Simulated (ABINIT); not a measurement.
**HgSe: single point with BLYP**

The system is HgSe.

```
CELL_PARAMETERS angstrom
0.00000 2.90461 2.90461
2.90461 0.00000 2.90461
2.90461 2.90461 0.00000
ATOMIC_POSITIONS crystal
Hg 0.00000 0.00000 0.00000
Se 0.50000 0.50000 0.50000
```

Measurements of this composition are mostly on another form, of space group No. 216.

- Program: ABINIT 10.8.3 (patched build)
- Task: single point
- Functional: BLYP
- Potentials or basis: JTH PAW PBE v2.0
- Cutoff: 626 eV
- k mesh: 8 × 8 × 8
- Occupations: fermi-dirac, width 0.05 eV
- Spin: no spin polarisation

- Pressure: 4.5 GPa
- Band gap on the k mesh: none (metal or under the smearing width)
- Valence electrons inside the program's atomic spheres: Hg 9.91; Se 3.85

Levels at points of the mesh, in eV from the Fermi level:
| k point | band 6 | band 7 | band 8 | band 9 | band 10 | band 11 | band 12 | band 13 |
| --- | --- | --- | --- | --- | --- | --- | --- | --- |
| (0.00, 0.00, 0.00) | -6.38 | -1.53 | -1.01 | -1.01 | -1.01 | 9.40 | 9.41 | 9.42 |
| (0.50, 0.00, 0.00) | -6.15 | -5.12 | 0.10 | 0.10 | 3.00 | 4.13 | 5.19 | 5.19 |
| (0.50, 0.50, 0.00) | -5.65 | -4.09 | -2.28 | -2.28 | -2.25 | 6.46 | 9.22 | 9.88 |

Wall time 77 s on 1 thread of Arm Neoverse N1, with other jobs on the host, peak memory 0.13 GiB.

Caveat: the PAW data sets were made with another functional, which shifts forces and pressure a little. The run has no spin-orbit coupling, so splittings on Hg are missing.
